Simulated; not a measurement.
# TiTeSe (P3m1) in the unnamed code: band structure with HSE06

Aim: the band structure of TiTeSe with HSE06.

Everything below comes from runs of the unnamed code. Logs are shortened: lines on timing, memory, paths and dates and some standing lists are left out, and cuts for length are marked.

**1. Starting point**

It takes space group P3m1 (No. 156, trigonal). The conventional cell has a = 3.685 Å, b = 3.685 Å, c = 6.635 Å, α = 90.00°, β = 90.00°, γ = 120.00°. Te (site symmetry 3m) is surrounded by 3 Ti at 2.79 Å. Around Se (site symmetry 3m) lie 3 Ti at 2.54 Å. Ti (site symmetry 3m) is surrounded by 3 Se at 2.54 Å and 3 Te at 2.79 Å.

The cell comes from a database or a generator and needn't be the stable form of this composition.

**2. Band structure, HSE06**

The input, input:

```
crystal:
  lattice:
    - [3.6851279116, 0.0, 0.0]
    - [-1.8425639558, 3.1914143876, 0.0]
    - [0.0, 0.0, 6.6347506049]
  atoms:
    - { symbol: Te, position: [0.6666666667, 0.3333333333, 0.25166794] }
    - { symbol: Se, position: [0.3333333333, 0.6666666667, 0.76961768] }
    - { symbol: Ti, position: [0.0, 0.0, 0.97871539] }
hamiltonian:
  xc: hse06
  pseudopotentials: { kind: paw }
kpoints:
  mp_grid: { grid: [6, 6, 4] }
  band_path:
    path:
      - [[0.0, 0.0, 0.0], [0.5, 0.0, 0.0], [0.3333333333, 0.3333333333, 0.0], [0.0, 0.0, 0.0], [0.0, 0.0, 0.5], [0.5, 0.0, 0.5], [0.3333333333, 0.3333333333, 0.5], [0.0, 0.0, 0.5]]
      - [[0.5, 0.0, 0.5], [0.5, 0.0, 0.0]]
      - [[0.3333333333, 0.3333333333, 0.0], [0.3333333333, 0.3333333333, 0.5]]
    npoints: 4
scf:
  occupations: { method: fermi_dirac, width: 0.05 }
  n_extra_bands: 7
output:
  forces: true
  stress: true
  eigenvalues: true
  fatbands: false
```

Potentials or basis: unnamed-code PAW.

The program printed:

```text
Warning: output.stress: scf.convergence.dr2_threshold = 1e-7 eV (the SCF's general default) is looser than the 3e-10 eV advised for a printed stress (1e-10 eV for each atom of the cell: 3). What an SCF threshold leaves in a stress goes as its square root, and in the free energy as the threshold itself, and one threshold admits the most on a small cell: of the crystals measured, under no hybrid functional and no lock of the moments, on runs that ended without the residual-converged pass, on stresses that held no estimate of that error, the worst erred by over 100 MPa in a component at 1e-7 eV an atom and by under 5 at 1e-10. Set scf.convergence.dr2_threshold to 3e-10 eV or tighter. The threshold is an SCF's pass mark: one that does not reach it within its budget of iterations ends unconverged, or closes short of it on a stop that the run arms, and scf.convergence.dr2_threshold's page says what that costs each kind of run
Warning: output.stress: scf.exx.energy_threshold = 1e-6 eV is looser than the 3e-8 eV advised for a stress under a hybrid functional (1e-8 eV for each atom of the cell: 3). Every SCF of the exchange loop can meet its threshold on dr2 while the loop round them stops early: no threshold on dr2 bounds what that leaves in the stress. Set scf.exx.energy_threshold to 3e-8 eV or tighter. The threshold is the loop's pass mark: a loop that does not reach it within its budget of cycles ends unconverged, and scf.exx.energy_threshold's page has the law
scf.n_extra_bands = 7 over 22 filled bands (N_el = 44.0): the run solves 29 bands
GPUs: using 1 of 1 available (devices: 1).
Engine: dft, x86_64-unknown-linux-gnu
Pseudopotentials: kind: paw
Pseudopotential: Te, paw, valence charge 16, recommended cutoff 420 eV (normal), Te.paw
Pseudopotential: Se, paw, valence charge 16, recommended cutoff 420 eV (normal), Se.paw
Pseudopotential: Ti, paw, valence charge 12, recommended cutoff 420 eV (normal), Ti.paw
Functional definition: HSE06
  parameter a = 0.25
  parameter omega = 0.11/bohr
  exchange = pbe_x - a*pbe_x_sr(omega) + a*exact_x_sr(omega)
  correlation = pbe_c
device memory: the entry about to start is reckoned to put 0.9 GiB on a device that reports 57.1 GiB free (of which the cap on the GPU budget leaves the run 18.0 GiB)
GPU FFT provider: cuFFT
GPU libraries: cuBLAS 13.8.2, cuFFT 12.4.0, cuSOLVER 12.3.4
Crystal: 3 atoms, lattice volume = 78.030 Å³
Basis set: ecut = 420 eV, 1535 PW (Γ), exchange–correlation on 50×50×90 points (8 copies of the dense FFT grid, shifted against one another)
Bands: 29, of which v1, the nominal top of the filled ones, is band 22 counted from 1 (21 counted from 0)
Symmetry: 6 space group operations
Space group: P3m1 (ITA 156), of the structure as read, at distance tolerance 4.3e-5 Å
k-points: 24 of 144 (time reversal used)
Non-local potential: Te, projectors of the file, l = 0: 2, l = 1: 2, l = 2: 2, l = 3: 2
Non-local potential: Se, projectors of the file, l = 0: 2, l = 1: 2, l = 2: 3, l = 3: 1
Non-local potential: Ti, projectors of the file, l = 0: 3, l = 1: 2, l = 2: 3, l = 3: 1
PAW form: soft (Blöchl's): semilocal exchange-correlation on the pseudo side does not see the compensation charge
PAW frozen core: Te, regenerated for the run's functional, and the local potential with it (the file was generated under x = pbe(κ = 0.804, μ = 0.2195149727645171), c = pbe(β = 0.06672455060314922))
PAW frozen core: Se, regenerated for the run's functional, and the local potential with it (the file was generated under x = pbe(κ = 0.804, μ = 0.2195149727645171), c = pbe(β = 0.06672455060314922))
PAW frozen core: Ti, regenerated for the run's functional, and the local potential with it (the file was generated under x = pbe(κ = 0.804, μ = 0.2195149727645171), c = pbe(β = 0.06672455060314922))
PAW one-centre angular grid: Te, 590 points (default); XC on 64 Gauss nodes
PAW one-centre angular grid: Se, 590 points (default); XC on 64 Gauss nodes
PAW one-centre angular grid: Ti, 590 points (default); XC on 64 Gauss nodes
Initial density: superposition of atomic densities (neutral atoms: chi_scale 0, normalization atom), corrected by the library's trained network
Initial wavefunctions: pseudopotential atomic-orbital guess
GPU buffer pool allocated for 28125 grid points (all kernels)
GPU transforms: local potential and band sums: pruned to the plane-wave sphere, on 25×25×45
Functional: x = pbe(κ = 0.804, μ = 0.2195149727645171), c = pbe(β = 0.06672455060314922), warm-up for x = pbe(κ = 0.804, μ = 0.2195149727645171) + 0.25 (exact − pbe) at short range (hse, ω = 0.20786987370883472 Å⁻¹), c = pbe(β = 0.06672455060314922); HSE06 as pw.x's `hse` composes it (authors' and Libxc's form: `xc: wpbeh`)
SCF iter   1: F=—  HF=-14951.476805 eV  |F-HF|=—  |Δ(HF+E_count)|=         —  Δρ=2.55e-3  dr2=1.17e-2  ethr=1.77e-3  ⟨swp⟩=7.1  Hψ=2718  notcnv=0
preconditioner: auto → Kerker (q_TF=auto, 2.480 Å⁻¹)  [metal: Δε(μ)=0.097 eV  Ē_g=7.941 eV  σ=0.050 eV  W_gap=0.43  n_scr=22 (ndim 8)  ℏωp=16.8 eV  f_vac=0.066  D(μ)=1.28/eV (n_scr^D=2)]
SCF iter   2: F=—  HF=-14951.476567 eV  |F-HF|=—  |Δ(HF+E_count)|=   2.38e-4  Δρ=1.53e-3  dr2=5.01e-3  ethr=2.66e-5  ⟨swp⟩=3.1  Hψ=1650  notcnv=0
SCF iter   3: F=—  HF=-14951.476419 eV  |F-HF|=—  |Δ(HF+E_count)|=   1.48e-4  Δρ=9.20e-4  dr2=1.99e-3  ethr=1.14e-5  ⟨swp⟩=3.0  Hψ=1404  notcnv=0
SCF iter   4: F=—  HF=-14951.476197 eV  |F-HF|=—  |Δ(HF+E_count)|=   2.22e-4  Δρ=3.19e-4  dr2=3.04e-4  ethr=4.53e-6  ⟨swp⟩=4.5  Hψ=1450  notcnv=0  defer=4
SCF iter   5: F=—  HF=-14951.476158 eV  |F-HF|=—  |Δ(HF+E_count)|=   3.85e-5  Δρ=1.66e-4  dr2=5.48e-5  ethr=6.91e-7  ⟨swp⟩=3.3  Hψ=1335  notcnv=0  defer=2
SCF iter   6: F=—  HF=-14951.476160 eV  |F-HF|=—  |Δ(HF+E_count)|=   1.72e-6  Δρ=6.14e-5  dr2=7.82e-6  ethr=1.24e-7  ⟨swp⟩=3.0  Hψ=1412  notcnv=0
SCF iter   7: F=—  HF=-14951.476163 eV  |F-HF|=—  |Δ(HF+E_count)|=   3.09e-6  Δρ=2.57e-5  dr2=1.41e-6  ethr=1.78e-8  ⟨swp⟩=4.0  Hψ=1555  notcnv=0
SCF iter   8: F=—  HF=-14951.476164 eV  |F-HF|=—  |Δ(HF+E_count)|=   6.71e-7  Δρ=1.11e-5  dr2=2.21e-7  ethr=3.20e-9  ⟨swp⟩=3.0  Hψ=1510  notcnv=0
[... 34 lines left out ...]
Exchange kernel: α = 0.2500, screened, ω = 0.2079 Å⁻¹, Wigner–Seitz truncation, v(0) = 1046.4523 eV·Å³, q-mesh 6×6×4, nearest image of the exchange supercell L = 22.11 Å, pair-density grid 18×18×30, without the augmentation charges, whose exchange is taken in its separable form by FFT convolution over the k-point mesh (sized by the pseudopotential files, 24×24×45 at the most), smooth part of the exact exchange by density-matrix convolution in up to 5.87 GiB of GPU memory as planned if the GPU has room (build and FFT work areas not counted)
Frozen-core exchange: fock
SCF iter   1: F=—  HF=-14956.990377 eV  |F-HF|=—  |Δ(HF+E_count)|=         —  Δρ=7.26e-5  dr2=4.89e-6  ethr=2.16e-6  ⟨swp⟩=4.0  Hψ=1508  notcnv=0
preconditioner: auto → Kerker (q_TF=auto, 2.480 Å⁻¹)  [metal: Δε(μ)=0.093 eV  Ē_g=9.227 eV  σ=0.050 eV  W_gap=0.37  n_scr=22 (ndim 8)  ℏωp=16.8 eV  f_vac=0.070  D(μ)=1.10/eV (n_scr^D=2)]
SCF iter   2: F=—  HF=-14956.990378 eV  |F-HF|=—  |Δ(HF+E_count)|=   7.31e-7  Δρ=4.94e-5  dr2=2.53e-6  ethr=9.88e-9  ⟨swp⟩=4.0  Hψ=1839  notcnv=0
SCF iter   3: F=—  HF=-14956.990378 eV  |F-HF|=—  |Δ(HF+E_count)|=   3.44e-7  Δρ=2.29e-5  dr2=1.57e-6  ethr=4.50e-9  ⟨swp⟩=3.2  Hψ=1433  notcnv=0
SCF iter   4: F=—  HF=-14956.990379 eV  |F-HF|=—  |Δ(HF+E_count)|=   1.59e-6  Δρ=7.73e-6  dr2=1.09e-7  ethr=2.45e-9  ⟨swp⟩=4.2  Hψ=1490  notcnv=0  defer=3
SCF iter   5: F=—  HF=-14956.990379 eV  |F-HF|=—  |Δ(HF+E_count)|=   1.54e-8  Δρ=4.23e-6  dr2=3.93e-8  ethr=2.16e-10  ⟨swp⟩=3.4  Hψ=1726  notcnv=0
SCF iter   6: F=—  HF=-14956.990380 eV  |F-HF|=—  |Δ(HF+E_count)|=   7.33e-8  Δρ=5.36e-6  dr2=5.19e-8  ethr=5.70e-11  ⟨swp⟩=5.2  Hψ=1735  notcnv=0  defer=5
SCF iter   7: F=—  HF=-14956.990380 eV  |F-HF|=—  |Δ(HF+E_count)|=   6.30e-9  Δρ=1.07e-6  dr2=2.79e-9  ethr=5.70e-11  ⟨swp⟩=2.9  Hψ=1261  notcnv=0  defer=1
SCF iter   8: F=—  HF=-14956.990380 eV  |F-HF|=—  |Δ(HF+E_count)|=   2.82e-9  Δρ=1.14e-6  dr2=3.58e-9  ethr=4.51e-12  ⟨swp⟩=4.4  Hψ=1529  notcnv=0  defer=7
SCF iter   9: F=-14956.990380 eV  HF=-14956.990380 eV  |F-HF|=8.55e-11  |Δ(HF+E_count)|=  4.31e-10  Δρ=1.84e-7  dr2=1.46e-10  ethr=4.51e-12  ⟨swp⟩=2.8  Hψ=1268  notcnv=0
SCF 3 converged in 9 iterations: F = -14956.990380 eV  dr2 = 1.46e-10
  Residual-converged pass: ⟨swp⟩=3.8  Hψ=1778  notcnv=0  max |occ|·‖R‖ = 2.5e-7 eV (tolerance 2.7e-7 eV)  dr2=1.35e-10  dr2_onsite=1.35e-11  max |Δocc| = 1.3e-12
hybrid outer 2: dexx = +1.952e-6 eV, tail = 4.53e-8 eV, Δε = 5.52e-3 eV (about 1.32e-4 eV left of the loop's levels), ΔF = 1.40e-2 eV/Å (tail 1.58e-3)
GPU FFT provider: cuFFT
GPU libraries: cuBLAS 13.8.2, cuFFT 12.4.0, cuSOLVER 12.3.4
GPU buffer pool allocated for 28125 grid points (all kernels)
GPU transforms: local potential and band sums: pruned to the plane-wave sphere, on 25×25×45
Exchange kernel: α = 0.2500, screened, ω = 0.2079 Å⁻¹, Wigner–Seitz truncation, v(0) = 1046.4523 eV·Å³, q-mesh 6×6×4, nearest image of the exchange supercell L = 22.11 Å, pair-density grid 18×18×30, without the augmentation charges, whose exchange is taken in its separable form by FFT convolution over the k-point mesh (sized by the pseudopotential files, 24×24×45 at the most), smooth part of the exact exchange by density-matrix convolution in up to 5.87 GiB of GPU memory as planned if the GPU has room (build and FFT work areas not counted)
Frozen-core exchange: fock
SCF iter   1: F=—  HF=-14956.990379 eV  |F-HF|=—  |Δ(HF+E_count)|=         —  Δρ=2.88e-6  dr2=1.42e-8  ethr=5.15e-10  ⟨swp⟩=6.8  Hψ=1755  notcnv=0
SCF iter   2: F=—  HF=-14956.990379 eV  |F-HF|=—  |Δ(HF+E_count)|=   1.76e-9  Δρ=5.53e-7  dr2=7.45e-10  ethr=2.72e-11  ⟨swp⟩=2.9  Hψ=1278  notcnv=0
SCF iter   3: F=-14956.990379 eV  HF=-14956.990379 eV  |F-HF|=1.02e-10  |Δ(HF+E_count)|=   2.27e-9  Δρ=4.88e-7  dr2=1.88e-10  ethr=1.00e-12 (applied; sched 1.00e-12)  ⟨swp⟩=4.1  Hψ=1886  notcnv=0
SCF 4 converged in 3 iterations: F = -14956.990379 eV  dr2 = 1.88e-10
  Residual-converged pass: ⟨swp⟩=3.0  Hψ=1319  notcnv=0  max |occ|·‖R‖ = 2.7e-7 eV (tolerance 2.7e-7 eV)  dr2=1.88e-10  dr2_onsite=3.14e-11  max |Δocc| = 1.1e-13
hybrid outer 3: dexx = +2.655e-9 eV, tail = 4.68e-10 eV, Δε = 1.09e-4 eV (about 1.34e-5 eV left of the loop's levels), ΔF = 9.73e-5 eV/Å (tail 1.37e-4)
device memory: the entry about to start is reckoned to put 0.6 GiB on a device that reports 33.9 GiB free (of which the cap on the GPU budget leaves the run 18.0 GiB)
NSCF: frozen V_eff on 39 k-points, pencils in batches of 32, up to order 128
hybrid SCF converged: 3 outer / 21 inner (+11 warm-up), last move |dexx| = 2.66e-9 eV, tail = 4.68e-10 eV
Stability not checked: this state was not tested for a lower state beside it, because the functional holds exact exchange (a hybrid, or Hartree-Fock), whose exchange loop this test does not read (fock_operator; see scf.lower_state_search)
Free energy (F): -14956.990379 eV
Frozen-core exchange: fock
Harris-Foulkes:  -14956.990379 eV  (|F-HF|=1.02e-10)
Internal energy: -14956.981422 eV  (E = F + TS)
E sigma→0 (E₀):  -14956.985901 eV
Entropy (-TS):   -0.008958 eV (-2.986 meV/atom)
Fermi energy:    9.263677 eV
--- Per-component energies (eV) ---
  E_band       = -953.812676
  E_kinetic    = 569.040479
  E_local      = -5102.468474  (includes V_loc(G=0)·N_el)
  E_nonlocal   = -903.683652
  E_hartree    = 2622.534594
  E_xc         = -263.263807
  E_vxc        = -260.858802  (∫ρ·V_xc dr)
  E_exx        = -152.907232  (= α·E_x^exact, valence–valence)
  E_paw        = -7533.773154  (= ΣΔE_a)
  E_vpaw       = -195.096533  (= ΣTr[D̂ρ^β])
  E_aug_tail   = -0.000664  (compensation charges beyond the density's cutoff)
  E_ewald      = -4191.035883
  E_core_change = -1.423627  (= ΣΔE_core)
  E_smearing   = -0.008958  (= −TS)
  E_closure    = 0.000000  (closes the sum)
  Σ components = -14956.990379   (vs F -14956.990379, Δ=0.00e0)
--- Forces (eV/Å), atoms counted from 1 ---
  atom   1  Te     0.00000000     0.00000000    -0.21349869
  atom   2  Se     0.00000000    -0.00000000     0.05707400
  atom   3  Ti     0.00000000    -0.00000000     0.15641281
  max |Σ_I F_I| component: 1.19e-5 eV/Å
--- Stress (GPa, compression-positive) ---
       -1.434222       0.000000       0.000000
        0.000000      -1.434222       0.000000
       -0.000000      -0.000000      -0.399225
  P = ⅓ Tr σ = -1.0892 GPa (-10.892 kbar)
--- Band table (eV; the first three rows and the last of 24) ---
  k-point 0: bands = ["-53.8368", "-42.6227", "-42.6227", "-42.6144", "-42.6144", "-42.6107", "-30.1189", "-30.1189", "-30.0626", "-30.0626", "-30.0417", "-28.4282", "-28.4282", "-28.4054", "-6.1718", "-3.9306", "3.1014", "5.9081", "5.9081", "8.1532", "9.5634", "9.5634", "9.8198", "9.8198", "10.2735", "12.7334", "12.7334", "14.0321", "15.6586"]
  k-point 1: bands = ["-53.8368", "-42.6227", "-42.6227", "-42.6144", "-42.6144", "-42.6107", "-30.1189", "-30.1189", "-30.0626", "-30.0626", "-30.0417", "-28.4282", "-28.4282", "-28.4054", "-6.1277", "-4.0406", "3.5814", "5.9179", "5.9179", "7.1721", "9.5432", "9.5432", "9.7776", "9.7776", "10.5079", "12.8344", "12.8344", "14.4347", "16.2192"]
  k-point 2: bands = ["-53.8368", "-42.6227", "-42.6227", "-42.6144", "-42.6144", "-42.6107", "-30.1189", "-30.1189", "-30.0626", "-30.0626", "-30.0417", "-28.4282", "-28.4282", "-28.4054", "-6.0799", "-4.1513", "4.3457", "5.9278", "5.9278", "6.0610", "9.5188", "9.5188", "9.7419", "9.7419", "10.6251", "12.9356", "12.9356", "14.7507", "16.8943"]
  k-point 23: bands = ["-53.8312", "-42.6220", "-42.6217", "-42.6145", "-42.6142", "-42.6100", "-30.1134", "-30.1086", "-30.0702", "-30.0673", "-30.0345", "-28.4807", "-28.4804", "-28.3814", "-5.0332", "-2.3835", "3.9763", "4.2320", "4.2533", "5.3106", "6.3298", "6.4250", "10.4668", "10.5563", "10.5744", "11.8178", "12.7046", "15.6222", "15.7149"]
```

Run time: 1.9 min. Hardware: 1 × NVIDIA H100 80GB HBM3 with 2 threads of AMD EPYC 7R13 (Zen 3), shared host; peak memory 3.7 GiB.

What came out:

| Quantity | Value |
| --- | --- |
| Free energy | -14956.9904 eV |
| Pressure | -1.1 GPa |
| Largest force | 0.213 eV/Å |
| Band gap on the k mesh | none (metal or under the smearing width) |

Forces in eV/Å, atoms in the order of the input:
```
Te   0.000  0.000 -0.213
Se   0.000  0.000  0.057
Ti   0.000  0.000  0.156
```

Stress tensor (GPa, compression positive):
```
-1.43  0.00  0.00
 0.00 -1.43  0.00
 0.00  0.00 -0.40
```

Levels at the corners of the path, in eV from the Fermi level:
```csv
point,band 19,band 20,band 21,band 22,band 23,band 24,band 25,band 26
Γ,-3.36,-1.11,0.30,0.30,0.56,0.56,1.01,3.47
M,-3.70,-3.46,-3.10,-1.66,0.06,1.43,1.83,2.81
K,-4.68,-3.53,-3.49,-3.04,1.23,1.44,1.63,2.11
Γ,-3.36,-1.11,0.30,0.30,0.56,0.56,1.01,3.47
A,-3.34,-3.20,0.26,0.26,0.48,0.48,1.36,3.67
L,-3.52,-3.51,-2.28,-1.50,-0.09,1.43,1.79,3.04
H,-5.01,-3.95,-2.93,-2.84,1.20,1.29,1.31,2.55
A,-3.34,-3.20,0.26,0.26,0.48,0.48,1.36,3.67
L,-3.52,-3.51,-2.28,-1.50,-0.09,1.43,1.79,3.04
M,-3.70,-3.46,-3.10,-1.66,0.06,1.43,1.83,2.81
K,-4.68,-3.53,-3.49,-3.04,1.23,1.44,1.63,2.11
H,-5.01,-3.95,-2.93,-2.84,1.20,1.29,1.31,2.55
```

Caveat: spin-orbit coupling is left out, which moves the levels of the heavy elements; this functional lacks dispersion, which binds the layers, so the pressure and a relaxed spacing across them are unreliable; the PAW data sets come from PBE, with cores solved anew for the run's functional, which leaves a small shift of forces and pressure; the thresholds are loose for stress.
